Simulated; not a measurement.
**Al2O3: an axial (c/a) deformation path**

The task here is to estimate one member of a computed series from the others.

Method: DFT LDA, scalar-relativistic, plane waves, PAW.

### The starting structure

Symmetry: R3m, No. 160, trigonal system. Conventional cell: a = 3.002 Å, b = 3.002 Å, c = 17.300 Å, α = 90.00°, β = 90.00°, γ = 120.00°. Al (site symmetry 3m) is surrounded by 6 O at 1.96 to 1.98 Å. Al (site symmetry 3m) has 5 O at 1.73 to 1.96 Å as nearest neighbours. Around O (site symmetry 3m) lie 3 Al at 1.73 Å. Around O (site symmetry 3m) lie 4 Al at 1.92 to 1.98 Å. O (site symmetry 3m) is surrounded by 4 Al at 1.96 Å.

Coordinates:

```
CELL_PARAMETERS angstrom
1.50084 0.86651 5.76671
-1.50084 0.86651 5.76671
0.00000 -1.73302 5.76671
ATOMIC_POSITIONS crystal
Al 0.80706 0.80706 0.80706
Al 0.30674 0.30674 0.30674
O 0.97183 0.97183 0.97183
O 0.41788 0.41788 0.41788
O 0.19349 0.19349 0.19349
```

It goes back to an entry of the Materials Project, which need not be the stable form.

The cell is taken as given, not relaxed at this level.

The first run:

At fixed volume and fractional coordinates, lengths along (0.000, 0.000, 1.000) are scaled against those across it; ρ is that ratio over its starting value.

The input, input.yaml:

```yaml
crystal:
  lattice:
    - [1.5843909772, 0.9147485572, 5.1745709616]
    - [-1.5843909772, 0.9147485572, 5.1745709616]
    - [0.0, -1.8294971144, 5.1745709616]
  atoms:
    - { symbol: Al, position: [0.80706128, 0.80706128, 0.80706128] }
    - { symbol: Al, position: [0.30673961, 0.30673961, 0.30673961] }
    - { symbol: O, position: [0.97182741, 0.97182741, 0.97182741] }
    - { symbol: O, position: [0.41787587, 0.41787587, 0.41787587] }
    - { symbol: O, position: [0.19349481, 0.19349481, 0.19349481] }
basis:
  ecutwfc: 300.0
kpoints:
  mp_grid: { grid: [12, 12, 12] }
hamiltonian:
  xc: lda
scf:
  occupations: { method: gaussian, width: 0.05 }
output:
  forces: true
  stress: true
  eigenvalues: true
```

The run is started by

```sh
> dft run input.yaml --threads 1 --pin off --max-ram 2560MiB --backend cpu --events-out ev --progress --plain --runs-dir out
```

Among the steps run: At ρ = 0.850; ρ = 1.200; ρ = 0.920; ρ = 1.100; Point ρ = 0.960; At ρ = 1.050; ρ = 0.800; Point ρ = 1.300.

One of the session's tables, all rows but one given; the rest of the session is left out.

```
    ρ  ΔE (meV/atom)  pressure (GPa)  gap on the mesh (eV)
0.800          296.0             0.8                  3.17
0.850          153.1            -3.2                  3.56
0.920           35.1            -5.6                  3.86
0.960              ?               ?                     ?
1.000            0.0            -4.9                  4.18
1.050           23.5            -3.0                  4.33
1.100           76.0            -0.2                  4.40
1.200          263.2             7.0                  3.89
1.300          544.6            16.5                  2.82
```

Q: Estimate the row for ρ = 0.960 from the others.

Worked estimate for «ΔE (meV/atom)». A straight line through the neighbours (0.920, 35.1) and (1.000, 0.0) gives 35.1 + (0.0 − 35.1) × (0.960 − 0.920) / (1.000 − 0.920) = 17.6; a parabola fitted to 4 rows on both sides gives 4.9.

The run gave: ΔE (meV/atom): 4.9; pressure (GPa): -5.6; gap on the mesh (eV): 4.00. In «ΔE (meV/atom)» the line misses by +12.7 and the parabola by 0.0.

Limits of these values: The settings are coarse, so take the values as rough. Warnings in the runs' records: cutoff below recommended.

Run times: 8 of the runs behind this (LDA single point; inputs of 5 atoms) needed 7.1 to 14 s of wall time each (median 12 s), on one thread of Intel Xeon at 2.7 GHz. The hosts were shared, so the times are rough. The program was a development build.
